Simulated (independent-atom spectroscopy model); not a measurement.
Simulated for a thin foil from relativistic binary-encounter-Bethe cross sections with tabulated yields, Coster-Kronig feeding and branching; no absorption or detector response. Only a fixed set of main lines is modelled (Kα, Kβ; from Sc Lℓ, Lη, Lα, Lβ1-4,6,15, Lγ1-3; from Gd Mα and Mβ, which are rough), and Siegbahn partners within 80 eV are merged at their weighted mean. Lines under 0.5 % are left out. Conditions: 200 keV beam, spectrum up to 40 keV.

Problem. Which composition gives this spectrum?

| energy (keV) | relative intensity |
| --- | --- |
| 0.392 | 43.8 |
| 0.615 | 7.8 |
| 0.628 | 2.1 |
| 0.704 | 73.5 |
| 0.718 | 21.0 |
| 0.792 | 4.2 |
| 6.400 | 100.0 |
| 7.058 | 13.4 |

In this model the signal per atom, relative to the largest, is 0.438 for the peak at 0.392, 1.00 for the peak at 6.400.

A. FeN
B. Fe₂N
C. Fe₃N
D. Fe₈N

Solution. A. Assignments: 0.392 N Kα1,2, 0.615 Fe Lℓ, 0.628 Fe Lη, 0.704 Fe Lα1,2, 0.718 Fe Lβ1, 0.792 Fe Lβ3,4, 6.400 Fe Kα1,2, 7.058 Fe Kβ1,3. Intensity over signal per atom gives N 43.8/0.438 ≈ 100, Fe 100.0/1.00 ≈ 100, in the ratio 1 : 1.
